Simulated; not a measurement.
A run that asked for the observables at the nuclei.

```yaml
crystal:
  lattice:
    - [8.2722748121, -3.64306479, 0.0]
    - [8.2722748121, 3.64306479, 0.0]
    - [-3.5861585409, 0.0, 23.9168282367]
  atoms:
    - { symbol: Pb, position: [0.6292144, 0.83773033, 0.43809005] }
    - { symbol: Pb, position: [0.01240229, 0.15399832, 0.63198353] }
    - { symbol: Pb, position: [0.7432047, 0.60999944, 0.14960311] }
    - { symbol: Pb, position: [0.22263712, 0.77736288, 0.75] }
    - { symbol: Pb, position: [0.15399832, 0.01240229, 0.13198353] }
    - { symbol: Pb, position: [0.11048929, 0.68011517, 0.20729366] }
    - { symbol: Pb, position: [0.28709152, 0.80765316, 0.51117754] }
    - { symbol: Pb, position: [0.98759771, 0.84600168, 0.36801647] }
    - { symbol: Pb, position: [0.94153161, 0.78837525, 0.58182071] }
    - { symbol: Pb, position: [0.88951071, 0.31988483, 0.79270634] }
    - { symbol: Pb, position: [0.2567953, 0.39000056, 0.85039689] }
    - { symbol: Pb, position: [0.60999944, 0.7432047, 0.64960311] }
    - { symbol: Pb, position: [0.83773033, 0.6292144, 0.93809005] }
    - { symbol: Pb, position: [0.31988483, 0.88951071, 0.29270634] }
    - { symbol: Pb, position: [0.68011517, 0.11048929, 0.70729366] }
    - { symbol: Pb, position: [0.71290848, 0.19234684, 0.48882246] }
    - { symbol: Pb, position: [0.05846839, 0.21162475, 0.41817929] }
    - { symbol: Pb, position: [0.77736288, 0.22263712, 0.25] }
    - { symbol: Pb, position: [0.3707856, 0.16226967, 0.56190995] }
    - { symbol: Pb, position: [0.84600168, 0.98759771, 0.86801647] }
    - { symbol: Pb, position: [0.80765316, 0.28709152, 0.01117754] }
    - { symbol: Pb, position: [0.19234684, 0.71290848, 0.98882246] }
    - { symbol: Pb, position: [0.21162475, 0.05846839, 0.91817929] }
    - { symbol: Pb, position: [0.39000056, 0.2567953, 0.35039689] }
    - { symbol: Pb, position: [0.78837525, 0.94153161, 0.08182071] }
    - { symbol: Pb, position: [0.16226967, 0.3707856, 0.06190995] }
    - { symbol: Br, position: [0.49810066, 0.44081427, 0.63221062] }
    - { symbol: Br, position: [0.36019254, 0.01270873, 0.75195418] }
    - { symbol: Br, position: [0.55918573, 0.50189934, 0.86778938] }
    - { symbol: Br, position: [0.01270873, 0.36019254, 0.25195418] }
    - { symbol: Br, position: [0.44081427, 0.49810066, 0.13221062] }
    - { symbol: Br, position: [0.17832796, 0.4995026, 0.45995239] }
    - { symbol: Br, position: [0.4995026, 0.17832796, 0.95995239] }
    - { symbol: Br, position: [0.5004974, 0.82167204, 0.04004761] }
    - { symbol: Br, position: [0.82167204, 0.5004974, 0.54004761] }
    - { symbol: Br, position: [0.50189934, 0.55918573, 0.36778938] }
    - { symbol: Br, position: [0.98729127, 0.63980746, 0.74804582] }
    - { symbol: Br, position: [0.63980746, 0.98729127, 0.24804582] }
    - { symbol: O, position: [0.98360946, 0.67279442, 0.01830388] }
    - { symbol: O, position: [0.01639054, 0.32720558, 0.98169612] }
    - { symbol: O, position: [0.95292361, 0.65689968, 0.13461466] }
    - { symbol: O, position: [0.02855906, 0.01786519, 0.81696618] }
    - { symbol: O, position: [0.04707639, 0.34310032, 0.86538534] }
    - { symbol: O, position: [0.01786519, 0.02855906, 0.31696618] }
    - { symbol: O, position: [0.99989017, 0.98168548, 0.05827974] }
    - { symbol: O, position: [0.97144094, 0.98213481, 0.18303382] }
    - { symbol: O, position: [0.95179683, 0.33051403, 0.09795003] }
    - { symbol: O, position: [0.65689968, 0.95292361, 0.63461466] }
    - { symbol: O, position: [0.34310032, 0.04707639, 0.36538534] }
    - { symbol: O, position: [0.66948597, 0.04820317, 0.40204997] }
    - { symbol: O, position: [0.67279442, 0.98360946, 0.51830388] }
    - { symbol: O, position: [0.98213481, 0.97144094, 0.68303382] }
    - { symbol: O, position: [0.32720558, 0.01639054, 0.48169612] }
    - { symbol: O, position: [0.04820317, 0.66948597, 0.90204997] }
    - { symbol: O, position: [0.98168548, 0.99989017, 0.55827974] }
    - { symbol: O, position: [0.33051403, 0.95179683, 0.59795003] }
    - { symbol: O, position: [0.01831452, 0.00010983, 0.44172026] }
    - { symbol: O, position: [0.00010983, 0.01831452, 0.94172026] }
kpoints:
  mp_grid: { grid: [3, 3, 1] }
scf:
  occupations: { method: fermi_dirac, width: 0.02 }
hamiltonian:
  xc: r2scan
  pseudopotentials: { kind: paw }
output:
  forces: true
  stress: true
  populations: true
  efg:
    quadrupole_moments_barn: { Br: 0.2579, O: -0.02558 }
    contact_densities: true
```

```sh
dft run input.yaml --threads 1 --pin off --max-ram 3072MiB --backend cpu --events-out ev --progress --plain --runs-dir out
```

(1) How does the run end?

## Answers

(1) It stops for lack of memory under the cap. The program says:

```
Error: memory limit exceeded: the `scf loop` phase needs 4.65 GiB against the run's memory maximum of 3.00 GiB; largest carriers: ion tables 1.20 GiB, eigensolver slots 0.86 GiB, wavefunctions 0.75 GiB, projector tables 0.71 GiB, density mixer 0.28 GiB …
```

Time and hardware: the run behind this (58 atoms in its input) lasted 3.6 s of wall time on one thread of Intel Xeon 6975P-C (Granite Rapids). The host was shared with other jobs. The program was a development build.
